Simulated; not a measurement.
A run of the program is set up as follows.

Contents of input.yaml:

```yaml
crystal:
  lattice:
    - [0.0, 3.251, 3.251]
    - [3.251, 0.0, 3.251]
    - [3.251, 3.251, 0.0]
  atoms:
    - { symbol: Au, position: [0.0, 0.0, 0.0] }
    - { symbol: In, position: [0.75, 0.75, 0.75] }
    - { symbol: In, position: [0.25, 0.25, 0.25] }
hamiltonian:
  xc: pbe
  pseudopotentials: { kind: paw }
kpoints:
  mp_grid: { grid: [7, 7, 7] }
scf:
  occupations: { method: gaussian, width: 0.028 }
output:
  forces: true
  stress: true
  eigenvalues: true
```

Potentials or basis: built-in PAW.

Command:

```console
$ dft run input.yaml --threads 2 --pin off --max-ram 5632MiB --backend cpu --events-out ev --progress --plain --runs-dir out
```

**Question.** Estimate the band gap on the k mesh.

**Answer.** None (metal or under the smearing width).

**Question.** Predict the pressure.

**Answer.** 5.7 GPa.

Spin-orbit coupling is left out, which matters for the levels of Au.

Cost: a run of the PBE single point behind this (3 atoms in its input) took 1.7 s of wall time on 2 threads of Arm Neoverse V1, with a peak memory of 0.35 GiB. The host was shared, and the program was a development build.
